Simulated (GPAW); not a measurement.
# ZnO (zincite): equation of state with BEEF-vdW

Crystal: ZnO (zincite).

```xyz
4
Lattice="3.2493 0.0000 0.0000 -1.6247 2.8140 0.0000 0.0000 0.0000 5.2057" Properties=species:S:1:pos:R:3 pbc="T T T"
Zn    1.6247    0.9380    0.0000
Zn    0.0000    1.8760    2.6029
O     0.0000    1.8760    4.5759
O     1.6247    0.9380    1.9730
```

* Program: GPAW 26.7.0
* Task: equation of state
* Functional: BEEF-vdW
* Potentials or basis: GPAW PAW data sets (gpaw-data 1.2.1)
* Cutoff: 800 eV
* Basis: pw
* k mesh: 6 × 6 × 3
* Occupations: fermi-dirac, width 0.05 eV
* Spin: no spin polarisation
* Maxiter: 150
* Eos scales: [0.94, 0.96, 0.98, 1.0, 1.02, 1.04, 1.06]

- Equilibrium volume: 12.71 Å³/atom (rough: see the caveat)
- Bulk modulus at fixed shape and positions: 126 GPa (rough)

Energy against volume, from the lowest point:
```
volume (Å³/atom)  energy (meV/atom)
          11.186              90.08
          11.424              61.85
          11.662              39.55
          11.900              22.73
          12.138              10.85
          12.376               3.43
          12.614               0.00
```

It took 3.4 min on 1 thread of Arm Neoverse V2 (shared host), peak memory 0.41 GiB.

Caveat: the k mesh is coarse (spacing up to 0.40 Å⁻¹), so the values aren't converged; the minimum lies near or beyond the end of the volumes run; the cell was scaled at fixed shape and fractional positions, which overstates the stiffness of a crystal with free parameters, most of all of layers and chains; the PAW data sets were made with another functional, which shifts forces and pressure a little.
